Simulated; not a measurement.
# In2Au: the cost of one run

Computed with an electronic-structure code (DFT r²SCAN, scalar-relativistic, plane waves, PAW, unless a step's input says otherwise).

2 further runs of the same task are left out: 2 that didn't finish. Runs told in other sessions of the task aren't counted.

**1. The starting structure**

The structure is cubic, space group Fm-3m (No. 225). The conventional cell has a = 6.565 Å, b = 6.565 Å, c = 6.565 Å, α = 90.00°, β = 90.00°, γ = 90.00°. Around In (site symmetry -43m) lie 4 Au at 2.84 Å. Around Au (site symmetry m-3m) lie 8 In at 2.84 Å.

As a file:

```
In Au
1.0
     0.00000    3.28242    3.28242
     3.28242    0.00000    3.28242
     3.28242    3.28242    0.00000
In Au
2 1
Direct
  0.25000 0.25000 0.25000
  0.75000 0.75000 0.75000
  0.00000 0.00000 0.00000
```

An earlier run at r²SCAN left this cell at 23.577 Å³/atom and -0.03 GPa (10×10×10 mesh).

The changes: atom 2 (In) moved 0.2 Å along y; strain e4 = +0.03, atoms carried along; all atoms moved at random (σ = 0.1 Å), cell strained at random (1 %).

**2. Atom 2 (In) moved 0.2 Å along y**

Input file input.yaml:

```yaml
crystal:
  lattice:
    - [0.0, 3.2824194339, 3.2824194339]
    - [3.2824194339, 0.0, 3.2824194339]
    - [3.2824194339, 3.2824194339, 0.0]
  atoms:
    - { symbol: In, position: [0.25, 0.25, 0.25] }
    - { symbol: In, position: [0.7804653327, 0.7195346673, 0.7804653327] }
    - { symbol: Au, position: [0.0, 0.0, 0.0] }
basis:
  ecutwfc: 500
  ecutrho_ratio: 4
kpoints:
  mp_grid: { grid: [10, 10, 10] }
hamiltonian:
  xc: r2scan
scf:
  occupations: { method: gaussian, width: 0.05 }
output:
  forces: true
  stress: true
  eigenvalues: true
  write_density: true
  write_potential: true
  elf: true
  volumetric_format: npy
```

Launch:

```console
> dft run input.yaml --threads 4 --pin off --max-ram 7168MiB --backend cpu --events-out ev --progress --plain --runs-dir out
```

**Question.** How long does this run take on 4 threads of Arm Neoverse V2, shared host, and how much memory does it need?

About 23 s, with a peak of 0.74 GiB.
